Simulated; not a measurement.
Compressing ScHg: a fit and a missing row

ScHg, Pm-3m, a = 3.499 Å. The structure is a COD entry; whether it is the stable form wasn't checked. The program: r2SCAN, PAW, 500 eV, Γ-centred 12×12×12 mesh on 2 atoms, Gaussian smearing 0.10 eV; no spin polarisation. Symmetry fixes shape and atoms, so the cell is only scaled; pressure is positive in compression.

| V (Å³/atom) | P (GPa) |
| --- | --- |
| 20.128 | ? |
| 20.771 | 2.80 |
| 21.413 | -0.03 |
| 22.055 | -2.43 |
| 22.698 | -4.44 |

Take V0 = 21.413 Å³/atom, count pressures from its P0 = -0.03 GPa, fit the third-order Birch–Murnaghan form to the other rows, and predict the missing pressure.

With the Eulerian strain f = ½[(V0/V)^(2/3) − 1] and y = (P − P0)/[3f(1 + 2f)^(5/2)], the form is the line y = B0 + 1.5 B0 (B0′ − 4) f. Rows (f, y): 0.01025, 87.5; -0.00975, 86.2; -0.01905, 85.0. Means f = -0.006183, y = 86.233; Σ(Δf)² = 0.0004483, ΣΔfΔy = 0.03680; the slope is their ratio. y = 86.74 + 82.09 f GPa, so B0 = 86.7 GPa and B0′ = 4 + 2 × (82.09)/(3 × 86.74) = 4.63. At V = 20.128, f = 0.02106, y = 88.47 and P = 6.17 GPa. The run gave 6.13 GPa, so the fit is 0.04 GPa too high, a small miss on the scale of the series. The form still works here, 33 % of the fitted range beyond its end.

Spin–orbit coupling is left out, which can shift energies with elements as heavy as these.

Wall time of the runs with 2 atoms in the input, where recorded: r2SCAN single point (4 runs), 8.9 to 9.9 s each; r2SCAN cell relaxation, 38 s. They ran on one thread of Arm Neoverse V1. The times give a sense of scale, and aren't a controlled comparison. The hosts were shared with other jobs. The program was a development build.
